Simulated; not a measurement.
Ca:

```
Ca
1.0
    -2.24000    2.24000    2.24000
     2.24000   -2.24000    2.24000
     2.24000    2.24000   -2.24000
Ca
1
Cartesian
  0.0000 0.0000 0.0000
```

This isn't the form of Ca at room conditions, which is fcc.

| Quantity | Value |
| --- | --- |
| Program | unnamed code |
| Task | single point |
| Functional | PBE |
| Potentials or basis | all-electron LAPW, scalar-relativistic |
| Cutoff | 83 eV (chosen from the basis error) |
| Basis error allowed | 0.001 eV/atom |
| k mesh | 8 × 8 × 8 |
| Occupations | fermi-dirac, width 0.05 eV |
| Spin | no spin polarisation |

On this cell: pressure -1.0 GPa; band gap on the k mesh none (metal or under the smearing width).

The same run follows on a disturbed copy (cell strained at random at fixed volume):

```
CELL_PARAMETERS angstrom
-2.25163 2.21383 2.23487
2.21603 -2.23722 2.22267
2.28387 2.26947 -2.25827
ATOMIC_POSITIONS crystal
Ca 0.01023 0.00536 0.01779
```

What changes?

The energy (extrapolated to zero smearing) moves by +0.6 meV/atom; pressure -1.0 GPa; band gap on the k mesh none (metal or under the smearing width).

Stress tensor (GPa, compression positive):
```
-0.96 -0.17  0.18
-0.17 -0.97  0.11
 0.18  0.11 -0.99
```

Caveats: the cell was measured hot, at 740 K.

Cost: of two timed runs behind this (PBE single point), the shorter took 2.5 s of wall time and the longer 12 s, on one thread of Arm Neoverse N1. Launch command: `dft run input.yaml --threads 1 --pin off --max-ram 2560MiB --backend cpu --events-out ev --progress --plain --runs-dir out`. The hosts were shared with other jobs. The program was a development build.
